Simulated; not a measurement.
BaMg2As2 (P-3m1) from a database of computed structures, relaxed with r2SCAN: space group P-3m1 (No. 164), trigonal; conventional cell a = 4.486 Å, c = 7.756 Å, 27.03 Å³ an atom. Ba is surrounded by 6 As at 3.35 Å; Mg is surrounded by 4 As at 2.70–2.71 Å; As is surrounded by 4 Mg at 2.70–2.71 Å and 3 Ba at 3.35 Å. The primitive cell holds 5 atoms in 135.17 Å³. No spin polarisation and no zero-point or thermal motion.

Computed values: PBE gives a gap of 1.09 eV and PBE0 (25 % exact exchange) 2.30 eV; one over PBE's mean ε∞ is 0.109. HSE06 (6×6×2) gives a least gap of 1.67 eV and a least direct gap of 2.16 eV.

**What is the density?** The cell holds 1 Ba, 2 Mg, 2 As: M = 1×137.327 + 2×24.305 + 2×74.922 = 335.78 u in V = 135.17 Å³. ρ = 1.66054 × M/V = 1.66054 × 335.78/135.17 = 4.125 g/cm³, for the static r2SCAN lattice.

**Taking the gap as linear in the share of unscreened exchange, estimate the gap of the hybrid whose share is 1/ε∞.** The slope is (2.30 − 1.09)/0.25 = 4.84 eV per unit share, so E_g ≈ 1.09 + 4.84 × 0.109 = 1.62 eV. The run with that share gives 1.61 eV (6×6×2 mesh), -0.01 eV from the straight line.

**At what wavelength does absorption set in by HSE06, excitons left aside?** λ = 1239.84 eV nm/E: 742 nm for the least gap, where it needs phonons and is weak, and 574 nm for direct transitions. The direct edge lies in the visible range.

Spin-orbit coupling is left out.

The meshes of the hybrids are coarse, so their gaps aren't converged to the digits shown.

Run times: 8 timed runs behind this (inputs of 5 atoms) took 1.7 s to 2 min of wall time each (median 36 s), on 4 threads of Intel Xeon Platinum 8488C (Sapphire Rapids). Of these: PBE band structure, 3.1 s; r2SCAN relaxation, 11 s; PBE relaxation, 12 s; PBE0 single point, 60 s; HSE06 single point, 60 s. This isn't a like-for-like benchmark. The hosts were shared with other jobs. The program was a development build.
